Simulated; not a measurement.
Input and command of a calculation (plane waves; scalar-relativistic PAW potentials unless the input names others):

```yaml
crystal:
  lattice:
    - [2.6778141724, -2.6778824632, -0.0200445304]
    - [2.6778141724, 2.6778824632, -0.0200445304]
    - [-2.6419610357, 0.0, 4.8068304915]
  atoms:
    - { symbol: Ti, position: [0.125010904, 0.874989096, 0.25] }
    - { symbol: Ti, position: [0.874989096, 0.125010904, 0.75] }
    - { symbol: O, position: [0.3330696897, 0.0830618448, 0.6661384828] }
    - { symbol: O, position: [0.6669303103, 0.9169381552, 0.3338615172] }
    - { symbol: O, position: [0.9169381552, 0.6669303103, 0.8338615172] }
    - { symbol: O, position: [0.0830618448, 0.3330696897, 0.1661384828] }
basis:
  ecutwfc: 420
kpoints:
  mp_grid: { grid: [8, 8, 6] }
hamiltonian:
  xc: pbe
  dispersion: d3bj
scf:
  occupations: { method: fixed }
  max_iter: 100
output:
  forces: true
  eigenvalues: true
  stress: true
```

```bash
dft run input.yaml --threads 1 --pin off --max-ram 2560MiB --backend cpu --events-out ev --progress --plain --runs-dir out
```

Abridged log:
```
Pseudopotentials: kind: paw
Pseudopotential: Ti, paw, valence charge 12, recommended cutoff 420 eV (normal)
Pseudopotential: O, paw, valence charge 6, recommended cutoff 420 eV (normal)
Functional definition: PBE
Crystal: 6 atoms, lattice volume = 68.655 Å³
Basis set: ecut = 420 eV, 1323 PW (Γ), exchange–correlation on 54×54×80 points (8 copies of the dense FFT grid, shifted against one another)
Bands: 30, of which v1, the nominal top of the filled ones, is band 24 counted from 1 (23 counted from 0)
Symmetry: 4 space group operations
Space group: C2/c (ITA 15), of the structure as read, at distance tolerance 4.1e-5 Å
k-points: 114 of 384
Initial density: superposition of atomic densities (neutral atoms: chi_scale 0, normalization atom), corrected by the library's trained network
Initial wavefunctions: pseudopotential atomic-orbital guess
Functional: x = pbe(κ = 0.804, μ = 0.21951497), c = pbe(β = 0.06672455)
SCF iter   1: F=—  HF=-7278.828615 eV  |F-HF|=—  |Δ(HF+E_count)|=         —  Δρ=3.36e-3  dr2=2.82e-3  ethr=1.77e-3  ⟨swp⟩=3.7  Hψ=12671  notcnv=0  defer=245
SCF iter   2: F=—  HF=-7278.830271 eV  |F-HF|=—  |Δ(HF+E_count)|=   1.66e-3  Δρ=2.46e-3  dr2=2.96e-3  ethr=5.87e-6  ⟨swp⟩=2.9  Hψ=7206  notcnv=0  defer=452
SCF iter   3: F=—  HF=-7278.830138 eV  |F-HF|=—  |Δ(HF+E_count)|=   1.34e-4  Δρ=1.42e-3  dr2=8.04e-4  ethr=5.87e-6  ⟨swp⟩=2.0  Hψ=5002  notcnv=0  defer=453
SCF iter   4: F=—  HF=-7278.830333 eV  |F-HF|=—  |Δ(HF+E_count)|=   1.95e-4  Δρ=6.42e-4  dr2=1.53e-4  ethr=1.67e-6  ⟨swp⟩=2.0  Hψ=4611  notcnv=0  defer=322
automatic band count: iteration 4 solves 29 bands in place of 30: the levels show a gap, and the empty bands left out lie too high to hold charge; the band table lists the bands solved (type scf.n_extra_bands for more)
SCF iter   5: F=—  HF=-7278.830394 eV  |F-HF|=—  |Δ(HF+E_count)|=   6.10e-5  Δρ=1.51e-4  dr2=9.06e-6  ethr=3.19e-7  ⟨swp⟩=2.1  Hψ=4318  notcnv=0  defer=87
SCF iter   6: F=—  HF=-7278.830443 eV  |F-HF|=—  |Δ(HF+E_count)|=   4.88e-5  Δρ=1.46e-5  dr2=3.94e-8  ethr=2.08e-10  ⟨swp⟩=7.9  Hψ=18421  notcnv=0
SCF iter   7: F=-7278.830443 eV  HF=-7278.830443 eV  |F-HF|=3.24e-10  |Δ(HF+E_count)|=   8.97e-8  Δρ=1.88e-6  dr2=9.58e-10  ethr=8.21e-11  ⟨swp⟩=1.9  Hψ=11186  notcnv=0
SCF 1 converged in 7 iterations: F = -7278.830443 eV  dr2 = 9.58e-10
SCF converged after 7 iterations
Free energy (F): -7278.830443 eV
Harris-Foulkes:  -7278.830443 eV  (|F-HF|=3.24e-10)
Internal energy: -7278.830443 eV  (E = F + TS)
E sigma→0 (E₀):  -7278.830443 eV
Fermi energy:    7.201854 eV
  E_disp       = -1.344638  (pairwise vdW)
--- Forces (eV/Å), atoms counted from 1 ---
  atom   1  Ti     0.00000000     0.00014687     0.00000000
  atom   2  Ti     0.00000000    -0.00014687     0.00000000
  atom   3  O     -0.00001853     0.00007336     0.00012669
  atom   4  O      0.00001853    -0.00007336    -0.00012669
  atom   5  O      0.00001853     0.00007336    -0.00012669
  atom   6  O     -0.00001853    -0.00007336     0.00012669
--- Stress (GPa, compression-positive) ---
       -0.002568       0.000000      -0.000022
        0.000000      -0.002364       0.000000
       -0.000023       0.000000      -0.013569
  P = ⅓ Tr σ = -0.0062 GPa (-0.062 kbar)
```

One setting here is unusual or wrong in general: fixed occupations typed without regard to the gap (scf.occupations: {"method": "gaussian", "width": 0.02} → {"method": "fixed"}). For this cell it did little harm to the result: the run converged in 7 SCF iterations with an energy at zero smearing within 0.01 meV/atom of the reference's, pressure -0.01 GPa, largest force 0.000 eV/Å, gap on the mesh 2.15 eV. A reference run on usual settings, whose relaxation ended at this geometry, converged, and the end of its own relaxation has pressure -0.01 GPa, largest force 0.000 eV/Å, gap on the mesh 2.15 eV.

It took 17 s on 1 thread of AMD EPYC (Zen 3), on a shared host, peak memory 0.46 GiB.